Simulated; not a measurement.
# Two inputs for MgAl₂S₄

This input was run with an electronic-structure code:

```yaml
crystal:
  lattice:
    - [0.0, 5.0883672003, 5.0883672003]
    - [5.0883672003, 0.0, 5.0883672003]
    - [5.0883672003, 5.0883672003, 0.0]
  atoms:
    - { symbol: Mg, position: [0.75, 0.75, 0.75] }
    - { symbol: Mg, position: [0.5, 0.5, 0.5] }
    - { symbol: Al, position: [0.125, 0.625, 0.125] }
    - { symbol: Al, position: [0.125, 0.125, 0.625] }
    - { symbol: Al, position: [0.625, 0.125, 0.125] }
    - { symbol: Al, position: [0.125, 0.125, 0.125] }
    - { symbol: S, position: [0.88694568, 0.33916296, 0.88694568] }
    - { symbol: S, position: [0.36305432, 0.36305432, 0.91083704] }
    - { symbol: S, position: [0.36305432, 0.36305432, 0.36305432] }
    - { symbol: S, position: [0.91083704, 0.36305432, 0.36305432] }
    - { symbol: S, position: [0.88694568, 0.88694568, 0.88694568] }
    - { symbol: S, position: [0.33916296, 0.88694568, 0.88694568] }
    - { symbol: S, position: [0.36305432, 0.91083704, 0.36305432] }
    - { symbol: S, position: [0.88694568, 0.88694568, 0.33916296] }
kpoints:
  mp_grid: { grid: [5, 5, 5] }
scf:
  occupations: { method: fermi_dirac, width: 0.02 }
hamiltonian:
  xc: pbe
  pseudopotentials: { kind: paw, frozen_core: stored }
output:
  forces: true
  stress: true
  populations: true
  efg: { quadrupole_moments_barn: { Mg: 0.1994, Al: 0.1466, S: -0.0694 } }
basis:
  ecutwfc: "250 eV"
```

It converged. Of its output the block on the nuclei alone is shown, without the SCF iterations, energies, forces and stress (one atom of each set):

```
--- PAW observables at the nuclei: V_zz in 10²¹ V/m², potentials from the cell's mean, atoms counted from 1 ---
  atom   1  Mg V_zz =    -0.000000   η = 0.0000   by run symmetry: forbidden   C_q = -0.0000 MHz
            electrostatic potential = -1100.475212 V   contact ρ = none
  atom   3  Al V_zz =    -0.356396   η = 0.0000   by run symmetry: allowed   C_q = -1.2633 MHz
            electrostatic potential = -1226.147758 V   contact ρ = none
  atom   7  S  V_zz =    -1.563082   η = 0.0000   by run symmetry: allowed   C_q = +2.6230 MHz
            electrostatic potential = -1632.870208 V   contact ρ = none
```

Task: Can these gradients be trusted, and how do they compare with a run on standard settings?

Result: They agree with the standard run. Against the standard input the change is `basis.ecutwfc`: not typed → 250 eV. A site carries the number of its first atom; V_zz in 10²¹ V/m².

```
site  atom  V_zz standard  η standard  V_zz here  η here
  Al     3          -0.35        0.00      -0.36    0.00
   S     7          -1.57        0.00      -1.56    0.00
```

No V_zz moves by more than 0.01. Sites without a gradient aren't listed. SCF iterations: 6 and 6. New warnings: cutoff below recommended. In the changed run the cutoff of 250 eV lies below the one recommended for these PAW files, yet the gradients stay close to the reference.

Run times: of two timed runs behind this (inputs of 14 atoms), the shorter needed 4.4 s of wall time and the longer 11 s, on one thread of Intel Xeon Platinum 8375C (Ice Lake). Launch command: `dft run input.yaml --threads 1 --pin off --max-ram 3072MiB --backend cpu --events-out ev --progress --plain --runs-dir out`. The hosts were shared, so the times are rough. The program was a development build.
